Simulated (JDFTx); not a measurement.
MnSe under changes of volume

One of the cells (20.443 Å³/atom); the others are scaled copies at fixed shape and fractional positions:

```
Se Mn
1.0
     0.00000    2.73429    2.73429
     2.73429    0.00000    2.73429
     2.73429    2.73429    0.00000
Se Mn
1 1
Cartesian
  2.7343 2.7343 2.7343
  0.0000 0.0000 0.0000
```

The cell is a database's computed one.

* Program: JDFTx 1.7.0 (patched build)
* Functional: PBEsol
* Potentials or basis: PseudoDojo-SR-PBEsol-0.4.1-standard with smoothed tails
* Cutoff: 1306 eV
* Density cutoff: 10449 eV
* k mesh: 6 × 6 × 6
* Occupations: fermi-dirac, width 0.05 eV
* Spin: collinear spin, ferromagnetic start
* Starting moments: [0.0, 4.0] μB

| volume (Å³/atom) | energy over the lowest point (meV/atom) | pressure (GPa) | moment (μB per cell) |
| --- | --- | --- | --- |
| 19.216 | 0.00 | -3.7 | 4.53 |
| 19.625 | 10.52 | -4.6 | 4.58 |
| 20.034 | 23.24 | -5.5 | 4.63 |
| 20.443 | 38.35 | -6.3 | 4.67 |
| 20.851 | ? | ? | ? |
| 21.260 | 73.58 | -7.2 | 4.79 |
| 21.669 | 92.14 | -7.6 | 4.86 |

Q: What does the run at 20.851 Å³/atom give?

A: Energy over the lowest point 55.42 meV/atom; pressure -6.9 GPa; moment 4.73 μB per cell.

Worked out: A Birch-Murnaghan fit of order 3 (a polynomial in V^(-2/3)) to the other rows has no minimum within the range. It gives 55.33 meV/atom at 20.851 Å³/atom, against the run's 55.42, and -dE/dV = -6.9 GPa, against -6.9. A parabola through the other rows of the moment, of slope 0.143 μB per Å³/atom there, gives 4.73 μB, against the run's 4.73.

Energies are extrapolated to zero smearing.

Caveats: a cell with one magnetic atom can't hold antiferromagnetic order, which such compounds often take.

Timing: 7 timed runs behind this (PBEsol equation of state; inputs of 2 atoms) took 2.5 to 2.7 min of wall time each (median 2.6 min), on 2 threads of Arm Neoverse V1. Launch command: `jdftx -c 2 -i MnSe.in -o MnSe.out`. The hosts were shared, so the times are rough.
